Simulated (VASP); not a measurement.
# TbO2 under changes of volume

One of the cells (12.090 Å³/atom); the others are scaled copies at fixed shape and fractional positions:

```
Tb O
1.0
     0.00000    2.62729    2.62729
     2.62729    0.00000    2.62729
     2.62729    2.62729    0.00000
Tb O
1 2
Direct
  0.00000 0.00000 0.00000
  0.75000 0.75000 0.75000
  0.25000 0.25000 0.25000
```

```yaml
Program: VASP 6.6.1
Functional: PBE
Potentials_or_basis: VASP PAW PBE potentials, release 64 (Tb, O)
Cutoff: 520 eV
k_mesh: 9 × 9 × 9
Occupations: fermi-dirac, width 0.05 eV
Spin: collinear spin, ferromagnetic start
Starting_moments: "[6.0, 0.0, 0.0] μB"
```

```tsv
volume (Å³/atom)	energy over the lowest point (meV/atom)	pressure (GPa)	gap on the mesh (eV)
11.142	?	?	?
11.379	84.97	22.9	0.30
11.616	54.57	17.6	0.29
12.090	15.28	8.7	0.27
12.327	4.93	5.0	0.26
12.564	0.00	1.5	0.25
```

What does the run at 11.142 Å³/atom give?

Energy over the lowest point 123.55 meV/atom; pressure 28.7 GPa; gap on the mesh 0.32 eV.

Worked out: A Birch-Murnaghan fit of order 3 (a polynomial in V^(-2/3)) to the other rows has its minimum at 12.69 Å³/atom, just outside them, with B0 = V·E''(V) = 166 GPa and B' = 4.6. It gives 123.62 meV/atom at 11.142 Å³/atom, against the run's 123.55, and -dE/dV = 29.1 GPa, against 28.7. A straight line through the other rows of the gap, of slope -0.504 eV per unit of ln V, extrapolates to 0.31 eV, against the run's 0.32.

Energies are extrapolated to zero smearing.

Caveats: the magnetic or orbital state may not be the lowest; spin-orbit coupling is left out, which moves the levels of the heavy elements; an odd mesh through Γ misses points on the zone boundary, where band edges often lie; without U or exact exchange the f levels are misplaced, which can shift volumes.

Timing: 6 timed runs behind this (PBE equation of state; inputs of 3 atoms) took 2.8 to 3.8 min of wall time each (median 3 min), on one MPI rank of Intel Xeon 6975P-C (Granite Rapids). Launch command: `mpirun -np 1 vasp_std > vasp.out`. The hosts were shared with other jobs.
